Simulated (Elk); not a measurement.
A run of Elk 11.2.3 (patched build):

File run.py:

```python
from ase import Atoms
from dftd3.ase import DFTD3
from dftd4.ase import DFTD4
from ase.calculators.elk import ELK, ElkProfile

atoms = Atoms(['Ta', 'Se', 'S'],
              cell=[[3.4333277683, 0.0000000000, 0.0000000000],
                    [-1.7166638842, 2.9733490669, 0.0000000000],
                    [0.0000000000, 0.0000000000, 6.3999500000]],
              scaled_positions=[[0.0000000000, 0.0000000000, 0.0105970000],
                                [0.6666666667, 0.3333333333, 0.7439080000],
                                [0.3333333333, 0.6666666667, 0.2454950000]],
              pbc=True)
params = {
    'tasks': [[0]],
    'xctype': [100, 117, 130],
    'ngridk': [6, 6, 3],
    'rgkmax': 10.0,
    'gmaxvr': 20.0,
    'lmaxapw': 10,
    'lmaxo': 10,
    'nrmtscf': 1.5,
    'nxlo': 2,
    'lorbcnd': True,
    'nempty': 8,
    'epspot': 1e-06,
    'epsengy': 1e-05,
    'maxscl': 120,
    'stype': 3,
    'swidth': 0.001837466,
    'tforce': True,
}
atoms.calc = ELK(profile=ElkProfile(command="elk", sppath="./"), directory=".", **params)
print("forces (eV/A)")
print(atoms.get_forces().round(5))
print("energy (eV)", atoms.get_potential_energy())
for name, calc in [('D3', DFTD3(method='rpbe', damping='d3zero')), ('D3(BJ)', DFTD3(method='rpbe', damping='d3bj')), ('D4', DFTD4(method='rpbe'))]:
    copy = atoms.copy()
    copy.calc = calc
    print("dispersion", name, "energy (eV)", copy.get_potential_energy())
print("Fermi level (eV)", atoms.calc.get_fermi_level())
```

Potentials or basis: APW+lo converged.

Launch:

```bash
$ OMP_NUM_THREADS=4 python run.py
```

Hardware: 4 threads of Arm Neoverse V1 (shared host).

Q: How long does it take, and how much memory?

A: Run time: 37 min on 4 threads of Arm Neoverse V1, with other jobs on the host. Counts: points 7.
